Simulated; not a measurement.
# ZnO (P6_3mc), an elastic constant from a strain scan

Method: DFT PBE, scalar-relativistic, plane waves, PAW. Cutoff 420 eV, Γ-centred 12×12×6 k-points, Gaussian smearing of 0.05 eV. No spin polarisation. Energies are free energies at this smearing, counted from the undisturbed cell; pressure is positive in compression.

The undisturbed cell (relaxed at this level):

```
Zn O
1.0
     3.27948    0.00000    0.00000
    -1.63974    2.84011    0.00000
     0.00000    0.00000    5.29313
Zn O
2 2
Direct
  0.33333 0.66667 0.00150
  0.66667 0.33333 0.50150
  0.33333 0.66667 0.38060
  0.66667 0.33333 0.88060
```

The cell is strained by ε times the Voigt pattern (0, 0, 0, 0, 1, 0) (xx, yy, zz, yz, xz, xy; engineering shear) with fractional coordinates fixed. The cell holds 4 atoms in V0 = 49.30 Å³. The stress column is τ = (1/V0) dE/dε, got from the stress tensor σ (compression positive) at each point as −det(1 + εP) σ : P(1 + εP)⁻¹, with P the pattern as a tensor.

| ε | ΔE (meV/atom) | τ (GPa) |
| --- | --- | --- |
| -0.0175 | 0.596 | -0.888 |
| -0.0150 | 0.442 | -0.761 |
| -0.0125 | 0.307 | -0.634 |
| -0.0100 | 0.199 | -0.508 |
| -0.0075 | 0.113 | -0.380 |
| -0.0050 | 0.052 | -0.253 |
| -0.0025 | 0.018 | -0.126 |
| 0.0000 | 0.000 | 0.000 |
| 0.0025 | 0.018 | 0.126 |
| 0.0050 | 0.052 | 0.253 |
| 0.0075 | 0.113 | 0.380 |
| 0.0100 | 0.199 | 0.508 |
| 0.0125 | 0.307 | 0.634 |
| 0.0150 | 0.442 | 0.761 |
| 0.0175 | 0.596 | 0.888 |
| 0.0200 | ? | ? |

Problem. Which combination of elastic constants does this scan measure, and how large is it?

Solution. For small ε, τ = τ0 + Kε with K = pᵀCp, which for this pattern is C55 in the Cartesian frame shown. The parabola through τ at ε = -0.0025, 0 and 0.0025 has slope K = 51 GPa at zero. The energies per cell, E = NΔE, of the wider pair ε = ±0.0175 give K = 2[E(ε₊)/ε₊ − E(ε₋)/ε₋]/[(ε₊ − ε₋)V0] = 51 GPa, in agreement. These are clamped-ion values.

Problem. Predict the withheld row at ε = 0.0200 from the harmonic law, and compare.

Solution. ΔE = V0(τ0 ε + Kε²/2)/N = 0.778 meV/atom and τ = 1.01 GPa. The calculation gives 0.785 meV/atom and 1.01 GPa, a miss of 0.01 meV/atom at most, so the harmonic law still holds here.

Forces appear on the atoms along this scan, and letting them relax would lower the energy and soften the response.

Cost: 9 runs of about 2.6 core-minutes in all, on Intel Xeon Platinum 8488C (Sapphire Rapids) (shared hosts).